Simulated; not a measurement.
# Cu3Pd under changes of volume

One of the cells (12.561 Å³/atom); the others are scaled copies at fixed shape and fractional positions:

```
CELL_PARAMETERS angstrom
3.69000 0.00000 0.00000
0.00000 3.69000 0.00000
0.00000 0.00000 3.69000
ATOMIC_POSITIONS crystal
Pd 0.00000 0.00000 0.00000
Cu 0.50000 0.50000 0.00000
Cu 0.50000 0.00000 0.50000
Cu 0.00000 0.50000 0.50000
```

```yaml
Program: an electronic-structure code
Functional: r2SCAN
Potentials_or_basis: built-in PAW
Cutoff: "500 eV (not typed: the program's choice for these potentials)"
k_mesh: 7 × 7 × 7
Occupations: fermi-dirac, width 0.05 eV
Spin: no spin polarisation
```

```tsv
volume (Å³/atom)	energy over the lowest point (meV/atom)	pressure (GPa)
11.807	15.85	9.3
12.058	4.74	5.0
12.310	0.00	1.2
12.561	?	?
12.812	6.63	-5.1
13.063	16.76	-7.7
13.315	30.76	-10.0
```

**Question.** What does the run at 12.561 Å³/atom give?

**Answer.** Energy over the lowest point 0.85 meV/atom; pressure -2.2 GPa.

Worked out: A Birch-Murnaghan fit of order 3 (a polynomial in V^(-2/3)) to the other rows has its minimum at 12.39 Å³/atom with B0 = V·E''(V) = 169 GPa and B' = 5.2. It gives 0.85 meV/atom at 12.561 Å³/atom, against the run's 0.85, and -dE/dV = -2.2 GPa, against -2.2.

Energies are extrapolated to zero smearing.

Caveats: the PAW data sets come from PBE, with cores solved anew for the run's functional, which leaves a small shift of forces and pressure.

Timing: 7 timed runs behind this (r2SCAN single point; inputs of 4 atoms) took 5.3 to 6.3 s of wall time each (median 5.6 s), on one thread of Intel Xeon at 2.3 GHz. Launch command: `dft run input.yaml --threads 1 --pin off --max-ram 3584MiB --backend cpu --events-out ev --progress --plain --runs-dir out`. The hosts were shared with other jobs. The program was a development build.
